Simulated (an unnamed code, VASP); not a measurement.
# MgZnO2 in VASP and in the unnamed code

```xyz
4
Lattice="3.2845 0.0000 0.0000 -1.6422 2.8238 0.0000 0.0000 0.0000 5.1291" Properties=species:S:1:pos:R:3 pbc="T T T"
Mg    0.0000    1.8804    2.5458
Zn    1.6422    0.9439    0.0124
O     0.0000    1.8783    4.5347
O     1.6422    0.9452    1.9960
```

Change from the starting cell: uniaxial_x strain +0.7%.

Alike in both runs: task single point; functional PBE; k mesh 12 × 12 × 6; occupations fermi-dirac, width 0.02 eV; no spin polarisation.

|  | VASP | unnamed code |
| --- | --- | --- |
| version | VASP 6.6.1 | unnamed code |
| potentials or method | VASP PAW PBE potentials, release 64 (Mg, Zn, O) | plane waves, PAW |
| plane-wave cutoff (eV) | 520 | 420 |
| valence electrons in the cell | 26 | 34 |

|  | VASP | unnamed code | unnamed code less VASP |
| --- | --- | --- | --- |
| gap on the k mesh at the Fermi level (eV) | 1.78 | 1.80 | +0.017 |
| pressure (GPa) | 4.2 | 3.9 | -0.32 |
| largest component of the traceless stress (GPa) | 0.42 | 0.41 | -0.012 |
| rms of the force components (eV/Å) | 0.064 | 0.036 | -0.0272 |

Atom by atom the forces differ by 0.028 eV/Å (rms over components). The two sets of potentials don't hold the same shells in valence.

A k mesh can miss the band edges.

Time and hardware:

|  | VASP | unnamed code |
| --- | --- | --- |
| wall time | not given | 7.6 s |
| run on | 1 core | 4 threads |
| processor | Intel Xeon Platinum 8375C (Ice Lake) | Arm Neoverse V1 |
| launch command | `mpirun -np 1 vasp_std > vasp.out` | `dft run input.yaml --threads 4 --pin off --max-ram 4608MiB --backend cpu --events-out ev --progress --plain --runs-dir out` |

Each run was timed once on a host shared with other jobs, which can slow it. A time includes anything else that the run computed. The unnamed code was a development build.
